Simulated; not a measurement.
Runs of the program on YHg. Symmetry: Pm-3m, No. 221, cubic system. The conventional cell has a = 3.680 Å, b = 3.680 Å, c = 3.680 Å, α = 90.00°, β = 90.00°, γ = 90.00°. Around Hg (site symmetry m-3m) lie 8 Y at 3.19 Å. Y (site symmetry m-3m) is surrounded by 8 Hg at 3.19 Å.

```csv
task,level,cell,cutoff (eV),gap on the mesh (eV),pressure (GPa),relaxed volume (Å³/atom)
relaxation of cell and atoms,RPBE,relaxed,420,none,0.0,(a)
relaxation of cell and atoms,PBEsol,relaxed,420,none,0.0,24.62
single point,PBE,as given,420,none,2.7,-
relaxation of cell and atoms,r2SCAN,relaxed,500,none,0.0,25.41
relaxation of cell and atoms,LDA,relaxed,420,none,0.0,(b)
```

Alike in all rows: potentials or basis built-in PAW; no spin polarisation; k mesh 7 × 7 × 7; smearing fermi-dirac 0.05 eV.

Task: Estimate the missing entries.

Result: (a) 26.74; (b) 23.81.

Caveats: the plane-wave basis is chosen anew once the cell has moved, so the energies of steps on either side of that aren't comparable (some runs); the PAW data sets come from PBE, with cores solved anew for the run's functional, which leaves a small shift of forces and pressure (some runs).

A k mesh can miss the band edges, and the runs leave out spin-orbit coupling on Hg, Y.

A gap of «none» marks a metal or a gap under the smearing width.

Wall time of the runs with 2 atoms in the input: PBE single point, 0.81 s; PBEsol cell relaxation, 3.3 s; LDA cell relaxation, 4.3 s; RPBE cell relaxation, 4.6 s; r2SCAN cell relaxation, 8.4 s. They ran on 2 threads of Arm Neoverse V1. The times give a sense of scale, and aren't a controlled comparison. The hosts were shared, and the program was a development build.
